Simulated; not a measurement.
**Mo3Os, relaxed**

The start is Mo3Os, a crystal from a database, its volume scaled a little. Where does it settle when we relax cell and atoms, and what is it like there?

Computed, not measured: unnamed code, DFT, PBE, no spin polarisation, plane waves, PAW.

**1. Geometry**

The structure is cubic, space group Pm-3n (No. 223). Conventional cell: a = 4.965 Å, b = 4.965 Å, c = 4.965 Å, α = 90.00°, β = 90.00°, γ = 90.00°. Around Os (site symmetry m-3) lie 12 Mo at 2.78 Å. Around Mo (site symmetry -4m2) lie 2 Mo at 2.48 Å and 4 Os at 2.78 Å.

Coordinates:

```cif
data_structure
_symmetry_space_group_name_H-M 'P 1'
_symmetry_Int_Tables_number 1
_cell_length_a 4.9654
_cell_length_b 4.9654
_cell_length_c 4.9654
_cell_angle_alpha 90.000
_cell_angle_beta 90.000
_cell_angle_gamma 90.000
_cell_volume 122.42
loop_
_atom_site_label
_atom_site_type_symbol
_atom_site_fract_x
_atom_site_fract_y
_atom_site_fract_z
_atom_site_occupancy
Os1 Os 0.00000 0.00000 0.00000 1
Os2 Os 0.50000 0.50000 0.50000 1
Mo1 Mo 0.25000 0.00000 0.50000 1
Mo2 Mo 0.50000 0.75000 0.00000 1
Mo3 Mo 0.75000 0.00000 0.50000 1
Mo4 Mo 0.50000 0.25000 0.00000 1
Mo5 Mo 0.00000 0.50000 0.75000 1
Mo6 Mo 0.00000 0.50000 0.25000 1
```

It starts from an earlier solution of the starting cell (checkpoint.read).

**2. The relaxation**

Contents of input.yaml:

```yaml
crystal:
  lattice:
    - [4.96538121, 0.0, 0.0]
    - [0.0, 4.96538121, 0.0]
    - [0.0, 0.0, 4.96538121]
  atoms:
    - { symbol: Os, position: [0.0, 0.0, 0.0] }
    - { symbol: Os, position: [0.5, 0.5, 0.5] }
    - { symbol: Mo, position: [0.25, 0.0, 0.5] }
    - { symbol: Mo, position: [0.5, 0.75, 0.0] }
    - { symbol: Mo, position: [0.75, 0.0, 0.5] }
    - { symbol: Mo, position: [0.5, 0.25, 0.0] }
    - { symbol: Mo, position: [0.0, 0.5, 0.75] }
    - { symbol: Mo, position: [0.0, 0.5, 0.25] }
  symmetry: { tolerance: 0.0003 }
kpoints:
  mp_grid: { grid: [7, 7, 7], shift: [0, 0, 0] }
magnetization:
  spin_polarized: false
scf:
  occupations: { method: fermi_dirac }
  lower_state_search: "off"
hamiltonian:
  pseudopotentials: { kind: paw }
  xc: pbe
basis:
  ecutwfc: 420
  fft_grid_basis: typed
relax:
  max_steps: 40
  cell: { p_target: 0.0 }
output:
  forces: true
  stress: true
  eigenvalues: true
  bader: true
  populations: true
  elf: true
  write_potential: true
  volumetric_format: npy
  dos:
    e_range: [-12, 8]
    de: 0.05
    projected: { site_lists: { Mo: [Mo], Os: [Os] } }
  write_density: true
checkpoint:
  read: saved_state
```

Started as:

```sh
dft run input.yaml --threads 2 --pin off --max-ram 3584MiB --backend cpu --events-out ev --progress --plain --runs-dir out
```

Standard output (excerpt; [...] marks lines left out):

```text
Warning: checkpoint.read: basis.xc_grid differs: saved 1, current 2 (points along each axis for each point of the dense box; where the key is left out runs that use forces, runs that use the stress, dielectric runs by a finite field, finite-displacement phonons, runs of [...]
Warning: RAYON_NUM_THREADS=2 ignored (pool sized by the plan → 2); use --threads N
[...]
Pseudopotentials: kind: paw
Pseudopotential: Os, paw, valence charge 16, recommended cutoff 420 eV (normal), Os.paw
Pseudopotential: Mo, paw, valence charge 14, recommended cutoff 420 eV (normal), Mo.paw
Functional definition: PBE
[...]
Crystal: 8 atoms, lattice volume = 122.422 Å³
Basis set: ecut = 420 eV, 2373 PW (Γ), exchange–correlation on 72×72×72 points (8 copies of the dense FFT grid, shifted against one another)
Bands: 70, of which v1, the nominal top of the filled ones, is band 58 counted from 1 (57 counted from 0)
Symmetry: 48 space group operations
Space group: Pm-3n (ITA 223), of the structure as read, at distance tolerance 1.5e-3 Å
k-points: 20 of 343
[...]
SCF iter   1: F=—  HF=-52505.320623 eV  |F-HF|=—  |Δ(HF+E_count)|=         —  Δρ=1.85e-3  dr2=1.94e-3  ethr=1.63e-6  ⟨swp⟩=3.0  Hψ=7215  notcnv=0
[...]
the search or the solves at the SCF's close seem to have found levels that the self-consistency loop had missed (the run counts 1). By its estimate they hold under 1e-12 electrons; where the run keeps them, the occupations were computed again with them
[...]
relax step   1: F+E_penalty+E_count = -52505.32103693 eV  Δ(F+E_penalty+E_count) = +0.000e0 eV  max|allowed force component| = 8.127e-18 eV/Å  Δτ_max = 0.0000 Å  P = +4.582 GPa  Ω = 122.422 Å³  (6 SCF iters, dr2 threshold 1.00e-7 eV, accepted)
[...]
relax step   2: F+E_penalty+E_count = -52505.22781478 eV  Δ(F+E_penalty+E_count) = +9.322e-2 eV  max|allowed force component| = 1.275e-17 eV/Å  Δτ_max = 0.0000 Å  P = -8.783 GPa  Ω = 128.509 Å³  energy of the carried Pulay correction = -2.120e-3 eV  (6 SCF iters, dr2 threshold 8.00e-7 eV, [...]
relax step   3: F+E_penalty+E_count = -52505.34715431 eV  Δ(F+E_penalty+E_count) = -2.612e-2 eV  max|allowed force component| = 1.984e-17 eV/Å  Δτ_max = 0.0000 Å  P = -0.256 GPa  Ω = 124.442 Å³  energy of the carried Pulay correction = -7.154e-4 eV  (8 SCF iters, accepted)
[...]
SCF iter   5: F=-52505.347281 eV  HF=-52505.347281 eV  |F-HF|=1.46e-11  |Δ(HF+E_count)|=  3.64e-11  Δρ=8.90e-8  dr2=8.79e-12  ethr=1.00e-12  ⟨swp⟩=1.0  Hψ=1400  notcnv=0
```

**3. The output, continued: semilocal partner**

Output, continued:

```text
SCF iter   6: F=-52505.347281 eV  HF=-52505.347281 eV  |F-HF|=1.46e-11  |Δ(HF+E_count)|=  3.64e-11  Δρ=2.94e-8  dr2=1.01e-12  ethr=1.00e-12  ⟨swp⟩=3.9  Hψ=5334  notcnv=0
SCF 4 converged in 6 iterations: F = -52505.347281 eV  dr2 = 1.01e-12
relax step   4: F+E_penalty+E_count = -52505.34728139 eV  Δ(F+E_penalty+E_count) = -1.271e-4 eV  max|allowed force component| = 2.695e-17 eV/Å  Δτ_max = 0.0000 Å  P = -0.007 GPa  Ω = 124.334 Å³  energy of the carried Pulay correction = -6.773e-4 eV  (6 SCF iters, dr2 threshold 1.64e-7 eV, accepted)
Initial wavefunctions: pseudopotential atomic-orbital guess (no wavefunctions were taken with the density)
iter 1 solved again at ethr=3.38e-8 eV; its pass at ethr=3.10e-3 eV (dr2=3.92e-5 eV) is discarded
SCF iter   1: F=—  HF=-52505.347954 eV  |F-HF|=—  |Δ(HF+E_count)|=         —  Δρ=1.07e-4  dr2=5.44e-7  ethr=3.38e-8  ⟨swp⟩=3.8  Hψ=8232  notcnv=0
SCF iter   2: F=—  HF=-52505.347932 eV  |F-HF|=—  |Δ(HF+E_count)|=   2.18e-5  Δρ=5.44e-5  dr2=1.42e-7  ethr=4.69e-10  ⟨swp⟩=1.6  Hψ=1577  notcnv=0
SCF iter   3: F=—  HF=-52505.347937 eV  |F-HF|=—  |Δ(HF+E_count)|=   5.45e-6  Δρ=8.64e-7  dr2=3.40e-10  ethr=1.22e-10  ⟨swp⟩=3.0  Hψ=2562  notcnv=0
iter 4 did not close the SCF: its close was put off for the readings that it lacked (scf_convergence_deferred on its scf_iter line)
SCF iter   4: F=-52505.347937 eV  HF=-52505.347937 eV  |F-HF|=2.18e-11  |Δ(HF+E_count)|=  2.04e-10  Δρ=2.75e-7  dr2=3.92e-11  ethr=1.00e-12  ⟨swp⟩=1.0  Hψ=1400  notcnv=0
iter 5 did not close the SCF: its close was put off for the readings that it lacked (scf_convergence_deferred on its scf_iter line)
SCF iter   5: F=-52505.347937 eV  HF=-52505.347937 eV  |F-HF|=2.18e-11  |Δ(HF+E_count)|=  2.18e-11  Δρ=3.85e-8  dr2=1.24e-12  ethr=1.00e-12  ⟨swp⟩=1.0  Hψ=1400  notcnv=0
iter 6 did not close the SCF: its close was put off for the readings that it lacked (scf_convergence_deferred on its scf_iter line)
SCF iter   6: F=-52505.347937 eV  HF=-52505.347937 eV  |F-HF|=0.00e0  |Δ(HF+E_count)|=  1.46e-11  Δρ=4.74e-9  dr2=1.85e-14  ethr=1.00e-12  ⟨swp⟩=1.0  Hψ=1400  notcnv=0
iter 7 did not close the SCF: its close was put off for the readings that it lacked (scf_convergence_deferred on its scf_iter line)
SCF iter   7: F=-52505.347937 eV  HF=-52505.347937 eV  |F-HF|=7.28e-12  |Δ(HF+E_count)|=    0.00e0  Δρ=8.30e-10  dr2=7.51e-16  ethr=1.00e-12  ⟨swp⟩=1.0  Hψ=1400  notcnv=0
SCF iter   8: F=-52505.347937 eV  HF=-52505.347937 eV  |F-HF|=1.46e-11  |Δ(HF+E_count)|=    0.00e0  Δρ=1.49e-10  dr2=2.10e-17  ethr=1.00e-12  ⟨swp⟩=2.0  Hψ=3355  notcnv=0
SCF 5 converged in 8 iterations: F = -52505.347937 eV  dr2 = 2.10e-17
relax step   5: F+E_penalty+E_count = -52505.34793726 eV  Δ(F+E_penalty+E_count) = -6.559e-4 eV  max|allowed force component| = 2.653e-17 eV/Å  Δτ_max = 0.0000 Å  P = -0.012 GPa  Ω = 124.334 Å³  stress off target by 1.16e-2 GPa  SCF on the basis re-selected at this cell (its energy is not comparable with the rows above)  (8 SCF iters)
basis re-selected at this cell: Δ(F+E_penalty+E_count) = -6.559e-4 eV, ΔP = -0.005 GPa vs the last step (what re-selecting the basis moved, of the pressure what is left beyond the Pulay correction that the steps carried, after the strain that the cell walked since its last selection, with what the two solves' SCF thresholds leave and, on support functions, any second-order correction that the steps lacked; it is no measure of the basis error at this ecutwfc). This SCF's stress stands 1.16e-2 GPa from its target on what of the cell is left free (relax.cell.stress_tol is 5.00e-2 GPa) and its largest allowed force component is 2.65e-17 eV/Å (relax.f_tol is 1.00e-2 eV/Å): within both
SCF converged after 8 iterations
Free energy (F): -52505.347937 eV
Harris-Foulkes:  -52505.347937 eV  (|F-HF|=1.46e-11)
Internal energy: -52505.094770 eV  (E = F + TS)
E sigma→0 (E₀):  -52505.221354 eV
Entropy (-TS):   -0.253167 eV (-31.646 meV/atom)
Fermi energy:    21.610748 eV
--- Per-component energies (eV) ---
  E_band       = -544.999777
  E_kinetic    = 3764.984375
  E_local      = -6558.101099  (includes V_loc(G=0)·N_el)
  E_nonlocal   = 851.972965
  E_hartree    = 2309.547042
  E_xc         = -1633.756707
  E_vxc        = -1941.395502  (∫ρ·V_xc dr)
  E_paw        = -37230.423169  (= ΣΔE_a)
  E_vpaw       = -1281.554687  (= ΣTr[D̂ρ^β])
  E_aug_tail   = 0.000088  (compensation charges beyond the density's cutoff)
  E_ewald      = -14009.318264
  E_smearing   = -0.253167  (= −TS)
  E_closure    = 0.000000  (closes the sum)
  Σ components = -52505.347937   (vs F -52505.347937, Δ=0.00e0)
--- Forces (eV/Å), atoms counted from 1 ---
  atom   1  Os     0.00000000    -0.00000000    -0.00000000
  atom   2  Os     0.00000000    -0.00000000     0.00000000
  atom   3  Mo    -0.00000000    -0.00000000    -0.00000000
  atom   4  Mo    -0.00000000     0.00000000    -0.00000000
  atom   5  Mo     0.00000000     0.00000000     0.00000000
  atom   6  Mo     0.00000000    -0.00000000     0.00000000
  atom   7  Mo    -0.00000000     0.00000000     0.00000000
  atom   8  Mo     0.00000000    -0.00000000     0.00000000
  max |Σ_I F_I| component: 4.05e-18 eV/Å
--- Stress (GPa, compression-positive) ---
       -0.011609      -0.000000      -0.000000
       -0.000000      -0.011609       0.000000
       -0.000000       0.000000      -0.011609
  P = ⅓ Tr σ = -0.0116 GPa (-0.116 kbar)
--- Band table (eV; the first three rows and the last of 20) ---
  k-point 0: bands = ["-64.5623", "-64.5622", "-39.6512", "-39.5640", "-39.5640", "-39.2996", "-39.2996", "-39.2996", "-23.9943", "-23.9943", "-23.9943", "-23.9905", "-23.9905", "-23.9905", "-14.6057", "-14.6057", "-14.4341", "-13.8546", "-13.8546", "-13.8546", "-13.4759", "-13.4759", "-13.4759", "-13.4416", "-13.4416", "-13.4416", "-13.3497", "-13.3497", "-13.3497", "-12.5826", "-12.5826", "-12.5826", "13.5927", "16.3557", "16.3557", "16.4226", "17.2797", "17.2797", "17.2797", "17.6736", "17.6736", "17.6736", "17.8504", "18.5680", "18.5680", "18.5680", "18.7236", "18.7236", "18.8056", "19.4920", "19.4920", "19.5602", "19.5602", "19.5602", "20.1915", "20.1915", "20.1915", "22.1164", "22.1164", "22.1164", "22.1424", "22.1424", "22.6738", "22.6738", "22.6738", "23.7497", "23.7497", "24.5935", "24.5935", "24.5935"]
  k-point 1: bands = ["-64.5623", "-64.5622", "-39.6442", "-39.5674", "-39.5542", "-39.3142", "-39.2996", "-39.2996", "-23.9943", "-23.9943", "-23.9931", "-23.9908", "-23.9908", "-23.9897", "-14.6011", "-14.5620", "-14.3975", "-13.8529", "-13.8529", "-13.8329", "-13.4989", "-13.4989", "-13.4697", "-13.4639", "-13.4124", "-13.4124", "-13.3562", "-13.3562", "-13.3560", "-12.6889", "-12.5829", "-12.5829", "13.7683", "16.1136", "16.3694", "16.5278", "17.2318", "17.2318", "17.6139", "17.6924", "17.6994", "17.6994", "17.7523", "18.1291", "18.5792", "18.6694", "18.6694", "18.7975", "19.1374", "19.2510", "19.2510", "19.4556", "19.6161", "19.8980", "20.0535", "20.4911", "20.4911", "21.5612", "22.0523", "22.0523", "22.0978", "22.1730", "22.8030", "22.8030", "23.3752", "23.5842", "23.6053", "24.5994", "24.5994", "24.7314"]
  k-point 2: bands = ["-64.5623", "-64.5622", "-39.6274", "-39.5768", "-39.5233", "-39.3546", "-39.2996", "-39.2996", "-23.9943", "-23.9943", "-23.9916", "-23.9916", "-23.9903", "-23.9881", "-14.5887", "-14.5391", "-14.1877", "-13.8495", "-13.8495", "-13.7750", "-13.5245", "-13.5193", "-13.5193", "-13.4523", "-13.3828", "-13.3828", "-13.3736", "-13.3659", "-13.3659", "-12.9806", "-12.5837", "-12.5837", "14.2582", "15.8205", "16.2736", "16.7649", "17.1206", "17.1206", "17.2943", "17.7338", "17.7338", "17.7509", "17.7668", "18.2648", "18.3006", "18.7744", "18.7744", "19.1207", "19.1648", "19.1648", "19.2576", "19.4139", "19.8189", "20.1287", "20.5216", "20.6780", "20.6780", "20.9647", "21.7956", "21.7956", "22.0152", "22.3014", "23.1316", "23.1316", "23.2769", "23.2886", "24.0905", "24.3752", "24.4966", "24.4966"]
  k-point 19: bands = ["-64.5622", "-64.5622", "-39.4898", "-39.4781", "-39.4781", "-39.4182", "-39.4182", "-39.4108", "-23.9897", "-23.9892", "-23.9892", "-23.9885", "-23.9885", "-23.9881", "-13.8733", "-13.8733", "-13.8654", "-13.7847", "-13.7772", "-13.6295", "-13.6295", "-13.5579", "-13.5065", "-13.4672", "-13.4672", "-13.4164", "-13.4164", "-13.4006", "-13.4006", "-13.3337", "-13.3322", "-13.3322", "16.5925", "16.6414", "16.6414", "16.6937", "16.8447", "16.9219", "16.9525", "16.9525", "17.6661", "17.6661", "17.7108", "17.7108", "18.8686", "18.8686", "19.0348", "19.1197", "19.2677", "19.2677", "19.7582", "19.7582", "19.7894", "20.5285", "20.8629", "20.8629", "21.6348", "21.6348", "22.1060", "22.5853", "22.8675", "22.8675", "23.1044", "23.1701", "23.1701", "23.3481", "23.3481", "23.6642", "23.9878", "23.9878"]
--- Relaxed structure (4 steps of the walk, 3 accepted, 1 SCFs on fresh bases) ---
  F+E_penalty+E_count = -52505.34793726 eV   max|allowed force component| = 2.653e-17 eV/Å   (the final SCF, on the basis selected at the relaxed cell)
  cell:  # Å, volume = 124.3340 Å³
    - [4.991103638737808, 6.419766481290786e-35, -1.6049416203226964e-34]
    - [0.0, 4.991103638737808, -6.419766481290786e-35]
    - [9.62964972193618e-35, -6.419766481290786e-35, 4.991103638737808]
  atoms:
    - { symbol: Os, position: [4.419109084949673e-37, -1.1016207647481667e-36, 2.0201641531198472e-36] }
    - { symbol: Os, position: [0.5, 0.5, 0.5] }
    - { symbol: Mo, position: [0.25, -4.3020026941985005e-35, 0.5] }
    - { symbol: Mo, position: [0.5, 0.75, 3.030246229679766e-36] }
    - { symbol: Mo, position: [0.75, 3.6170407860313004e-35, 0.5] }
    - { symbol: Mo, position: [0.5, 0.25, -2.020164153119835e-37] }
    - { symbol: Mo, position: [1.8560258156788597e-36, 0.5, 0.75] }
    - { symbol: Mo, position: [-6.224630796800529e-36, 0.5, 0.25] }
--- Löwdin populations: 8 sites ---
  site symbol       q [e]
     0     Os     15.6260
     1     Os     15.6260
     2     Mo     13.9902
     3     Mo     13.9902
     4     Mo     13.9902
     5     Mo     13.9902
     6     Mo     13.9902
     7     Mo     13.9902
  spilling = 0.006954 (of n_electrons = 116.000000)
--- Bader charges: 8 sites ---
  site symbol  charge [e]  shift [e]
     0     Os     -1.2250     0.0002
     1     Os     -1.2251     0.0002
     2     Mo      0.4083     0.0001
     3     Mo      0.4084     0.0001
     4     Mo      0.4083     0.0001
     5     Mo      0.4083     0.0001
     6     Mo      0.4084     0.0001
     7     Mo      0.4083     0.0001
  estimated error of the sums over rays = 4.0e-4 e
```

Run time: 45 s. Hardware: 2 threads of an Arm CPU, shared host; peak memory 0.51 GiB.

Relaxation path:

| step | energy from step 1 (eV/cell) | largest force component (eV/Å) | pressure (GPa) | volume (Å³) |
| --- | --- | --- | --- | --- |
| 1 | 0.0000 | 0.0000 | 4.58 | 122.42 |
| 2x | 0.0932 | 0.0000 | -8.78 | 128.51 |
| 3 | -0.0261 | 0.0000 | -0.26 | 124.44 |
| 4 | -0.0262 | 0.0000 | -0.01 | 124.33 |
| 5 | -0.0269 | 0.0000 | -0.01 | 124.33 |

Step 1 is the start. Step 5 repeats the geometry before on a plane-wave basis chosen anew for that cell, so the energy can jump there without any move; the table keeps such jumps. 1 step was tried and not accepted (marked x).

| input's cell | before | after | change |
| --- | --- | --- | --- |
| a (Å) | 4.965 | 4.991 | +0.5 % |
| b (Å) | 4.965 | 4.991 | +0.5 % |
| c (Å) | 4.965 | 4.991 | +0.5 % |
| volume (Å³/atom) | 15.30 | 15.54 | +1.6 % |

**4. Density of states**

Counts of states in windows (eV from the Fermi level; tetrahedra), total and projected:

| from | to | total | Mo s | Mo d | Os d |
| --- | --- | --- | --- | --- | --- |
| -8.0 | -7.0 | 0.33 | 0.24 | 0.01 | 0.00 |
| -7.0 | -6.0 | 1.00 | 0.59 | 0.11 | 0.01 |
| -6.0 | -5.0 | 5.88 | 0.93 | 3.00 | 1.08 |
| -5.0 | -4.0 | 7.83 | 0.83 | 4.41 | 2.38 |
| -4.0 | -3.0 | 11.20 | 0.25 | 6.32 | 4.39 |
| -3.0 | -2.0 | 10.92 | 0.62 | 7.15 | 2.69 |
| -2.0 | -1.0 | 8.88 | 0.61 | 5.97 | 1.74 |
| -1.0 | 0.0 | 5.62 | 0.29 | 3.93 | 1.14 |
| 0.0 | 1.0 | 8.06 | 0.25 | 5.54 | 2.04 |
| 1.0 | 2.0 | 7.52 | 0.16 | 6.04 | 1.19 |

The bands computed are complete only to about 2.4 eV above the Fermi level.

**5. Atomic charges**

Gathered by element (positive charge: electrons given up): Löwdin charges also hold the electrons that the projection spills.

| element | atoms | Bader charge (e) | Bader volume (Å³) | Löwdin charge (e) |
| --- | --- | --- | --- | --- |
| Os | 2 | -1.23 | 19.1 | +0.37 |
| Mo | 6 | +0.41 | 14.4 | +0.01 |

Löwdin charges rest on a small set of atomic orbitals that misses 0.7 % of the electrons, so they need not add up to the cell's charge and can differ from Bader's even in sign.

**6. Maps of the fields**

Maps in the plane spanned by b and c at height 0.000 along a (axes of the input's cell), one cell: b runs left to right (15 points from zero), c bottom to top (15 points), 90° apart. These are the smooth PAW fields, not the true ones near the nuclei.

Valence density. Ten steps from '0' (0.25 e/Å³) to '9' (7.77 e/Å³), finer at the low end (step k begins (100^(k/10) - 1)/99 of the way up):
```
997422355322479
875223688632257
432125899852123
211026999962011
110014899841001
221002577520012
321001233210012
321001233210012
221002577520012
110014899841001
211026999962011
432125899852123
875223688632257
997422355322479
998421233212489
```

ELF. Ten even steps from '0' (0.19) to '9' (0.76):
```
786131133113168
762220699602226
211304966940311
334305933950343
334302999920343
222310377301322
112342122124321
112342122124321
222310377301322
334302999920343
334305933950343
211304966940311
762220699602226
786131133113168
077233211233277
```

Atoms within 0.2 Å of the plane, in fractions of b and c: Os at (1.00, 0.00), Mo at (0.50, 0.75), Mo at (0.50, 0.25).

Along short contacts, where the density is least:

| contact | length (Å) | minimum at (fraction) | density (e/Å³) | ELF |
| --- | --- | --- | --- | --- |
| Os1–Mo3 | 2.790 | 0.53 | 0.380 | 0.33 |

**7. Results**

```
                                                 quantity                                                                      value
                                                    moves                                                                          2
                                            energy gained                                                               3.3 meV/atom
                                             largest move                                                                     0.00 Å
                     space group (0.01 Å), before / after                                                              Pm-3n / Pm-3n
                                                     cell  a = 4.991 Å, b = 4.991 Å, c = 4.991 Å, α = 90.00°, β = 90.00°, γ = 90.00°
                                                   volume                                                     15.54 Å³/atom (+1.6 %)
                                      pressure at the end                                                                  -0.01 GPa
           formation energy (elements from separate runs)                                                               0.00 eV/atom
                                                character                                                                      metal
density of states, mean within 0.25 eV of the Fermi level                                                        7.6 per eV per cell
                                            Bader charges                                                       Os -1.23, Mo +0.41 e
```

The volume grew by 1.6 %, and the atoms end where they began within the cell; the energy fell by 3.3 meV per atom. The run held to 48 symmetry operations, so a lower structure without them is not ruled out. It is a metal; within 0.25 eV of the Fermi level the density of states averages 7.6 per eV per cell, mostly Mo d (68 %) and Os d (26 %). Set against separate runs on the elements (Os hcp, Mo bcc), it forms at 0.00 eV per atom, too near zero to call. Mo loses most charge (+0.41 e on average) and Os gains most (-1.23 e).
